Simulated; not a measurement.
# An input for Si3N4 with an N vacancy

```yaml
crystal:
  lattice:
    - [7.6044, 0.0, 0.0]
    - [-3.8022, 6.5856035805, 0.0]
    - [0.0, 0.0, 8.7189]
  atoms:
    - { symbol: Si, position: [0.768477, 0.174557, 0.0833333333] }
    - { symbol: Si, position: [0.768477, 0.174557, 0.4166666667] }
    - { symbol: Si, position: [0.768477, 0.174557, 0.75] }
    - { symbol: Si, position: [0.59392, 0.768477, 0.25] }
    - { symbol: Si, position: [0.59392, 0.768477, 0.5833333333] }
    - { symbol: Si, position: [0.59392, 0.768477, 0.9166666667] }
    - { symbol: Si, position: [0.825443, 0.59392, 0.0833333333] }
    - { symbol: Si, position: [0.825443, 0.59392, 0.4166666667] }
    - { symbol: Si, position: [0.825443, 0.59392, 0.75] }
    - { symbol: Si, position: [0.231523, 0.825443, 0.25] }
    - { symbol: Si, position: [0.231523, 0.825443, 0.5833333333] }
    - { symbol: Si, position: [0.231523, 0.825443, 0.9166666667] }
    - { symbol: Si, position: [0.40608, 0.231523, 0.0833333333] }
    - { symbol: Si, position: [0.40608, 0.231523, 0.4166666667] }
    - { symbol: Si, position: [0.40608, 0.231523, 0.75] }
    - { symbol: Si, position: [0.174557, 0.40608, 0.25] }
    - { symbol: Si, position: [0.174557, 0.40608, 0.5833333333] }
    - { symbol: Si, position: [0.174557, 0.40608, 0.9166666667] }
    - { symbol: "N", position: [0.0305, 0.33024, 0.4166666667] }
    - { symbol: "N", position: [0.0305, 0.33024, 0.75] }
    - { symbol: "N", position: [0.70026, 0.0305, 0.25] }
    - { symbol: "N", position: [0.70026, 0.0305, 0.5833333333] }
    - { symbol: "N", position: [0.70026, 0.0305, 0.9166666667] }
    - { symbol: "N", position: [0.66976, 0.70026, 0.0833333333] }
    - { symbol: "N", position: [0.66976, 0.70026, 0.4166666667] }
    - { symbol: "N", position: [0.66976, 0.70026, 0.75] }
    - { symbol: "N", position: [0.9695, 0.66976, 0.25] }
    - { symbol: "N", position: [0.9695, 0.66976, 0.5833333333] }
    - { symbol: "N", position: [0.9695, 0.66976, 0.9166666667] }
    - { symbol: "N", position: [0.29974, 0.9695, 0.0833333333] }
    - { symbol: "N", position: [0.29974, 0.9695, 0.4166666667] }
    - { symbol: "N", position: [0.29974, 0.9695, 0.75] }
    - { symbol: "N", position: [0.33024, 0.29974, 0.25] }
    - { symbol: "N", position: [0.33024, 0.29974, 0.5833333333] }
    - { symbol: "N", position: [0.33024, 0.29974, 0.9166666667] }
    - { symbol: "N", position: [0.6666666667, 0.3333333333, 0.0833333333] }
    - { symbol: "N", position: [0.6666666667, 0.3333333333, 0.4166666667] }
    - { symbol: "N", position: [0.6666666667, 0.3333333333, 0.75] }
    - { symbol: "N", position: [0.3333333333, 0.6666666667, 0.25] }
    - { symbol: "N", position: [0.3333333333, 0.6666666667, 0.5833333333] }
    - { symbol: "N", position: [0.3333333333, 0.6666666667, 0.9166666667] }
total_charge: 3
kpoints:
  mp_grid: { grid: [3, 3, 2] }
scf:
  occupations: { method: fermi_dirac, width: 0.01 }
  max_iter: 80
hamiltonian:
  xc: pbe
  pseudopotentials: { kind: paw }
output:
  forces: true
  stress: true
  populations: true
  efg:
    quadrupole_moments_barn: { "N": 0.02044 }
    contact_densities: true
magnetization:
  spin_polarized: [1, 2]
```

```sh
dft run input.yaml --threads 1 --pin off --max-ram 3072MiB --backend cpu --events-out ev --progress --plain --runs-dir out
```

(1) What happens when this input is run?

Results:

(1) The input was rejected before any iteration. The input holds a value of the wrong type. The program says:

```
Error: YAML parse error: error: line 65 column 19: expected string scalar
  --> <input>:65:19
   |
63 |     contact_densities: true
64 | magnetization:
65 |   spin_polarized: [1, 2]
   |                   ^ expected string scalar
```

Against a sound input the change was `magnetization.spin_polarized`: not typed → [1, 2]; `scf.max_iter`: not typed → 80.

With the sound settings the run converges and gives V_zz (10²¹ V/m²) Si1 5.91 (η 0.06), Si2 0.96 (η 0.29), Si4 1.07 (η 0.30), Si5 0.92 (η 0.10), Si7 0.71 (η 0.07), Si8 0.85 (η 0.07), among others; a site carries the number of its first atom in the input. The run isn't spin-polarised, and a state with spin may lie lower. The defect repeats with the cell of 41 atoms, so it feels its images: sites between two images don't show the values beside a lone defect, and zeros or small values of η there can come from the images' arrangement. N and Si carry a gradient in the pure host already, so the values there aren't the defect's effect alone. A uniform background compensates the cell's charge. The defect cell has no gap above 0.1 eV on its mesh, so the values can hang on the smearing and the k-mesh. The cell keeps the host's lattice, where the PBE pressure is 9 GPa (in a charged cell this depends on the convention for the mean potential). The neighbours have not yet relaxed around the defect (largest force 1.0 eV/Å), so a real crystal will differ.
